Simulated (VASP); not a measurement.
Sc2AsP: single point with PBE

Crystal: Sc2AsP.

```
Sc P As
1.0
     4.12705    0.00000    0.00000
     0.00000    4.12705    0.00000
     0.00000    0.00000    5.93197
Sc P As
2 1 1
Direct
  0.50000 0.00000 0.74569
  0.00000 0.50000 0.25431
  0.00000 0.00000 0.00000
  0.50000 0.50000 0.50000
```

The cell comes from a database or a generator and needn't be the stable form of this composition.

The cell isn't the ideal one: B replaced by Sc, lengths x 1.262, strained and moved within the space group.

```
Program                : VASP 6.6.1
Task                   : single point
Functional             : PBE
Potentials or basis    : VASP PAW PBE potentials, release 64 (Sc_sv, P, As)
Cutoff                 : 520 eV
k mesh                 : 4 × 4 × 4
Occupations            : gaussian, width 0.1 eV
Spin                   : no spin polarisation
Dipole correction      : no
Further INCAR settings : ALGO = Fast; EDIFF = 1e-07; NBANDS = 24
```

```
Pressure               : 5.6 GPa
Largest force          : 1.085 eV/Å
Band gap on the k mesh : 1.42 eV, indirect (least direct gap 1.43 eV)
```

Forces in eV/Å, atoms in the order of the input:
```
Sc   0.000  0.000  1.085
Sc   0.000  0.000 -1.085
P    0.000  0.000  0.000
As   0.000  0.000  0.000
```

Stress tensor (GPa, compression positive):
```
5.74 0.00 0.00
0.00 5.74 0.00
0.00 0.00 5.46
```

Levels at points of the mesh, in eV from the valence-band top:
```
           k point  band 12  band 13  band 14  band 15  band 16  band 17  band 18  band 19  band 20  band 21
(0.00, 0.00, 0.00)    -0.66    -0.64    -0.64     0.00     0.00     1.43     2.84     2.92     3.20     3.54
(0.50, 0.00, 0.00)    -1.64    -1.01    -0.95    -0.32    -0.19     2.56     2.65     2.93     2.96     3.31
(0.50, 0.50, 0.00)    -2.28    -0.14    -0.06    -0.06    -0.03     1.42     1.53     3.23     3.24     3.56
(0.00, 0.00, 0.50)    -1.64    -0.45    -0.45    -0.33    -0.33     2.01     2.04     3.21     3.22     4.96
(0.50, 0.00, 0.50)    -2.15    -0.42    -0.42    -0.41    -0.29     3.08     3.11     3.17     3.17     3.18
(0.50, 0.50, 0.50)    -1.58    -1.15    -1.15    -0.25    -0.18     1.49     1.63     2.80     2.80     3.53
```

Wall time 65 s on 1 thread of Intel(R) Xeon(R) Platinum 8488C (Sapphire Rapids), on a shared host, peak memory 0.23 GiB.

Caveat: forces of over 1 eV/Å show positions far from the minimum, so gaps and moduli don't describe the material at rest. A k mesh can miss the band edges.
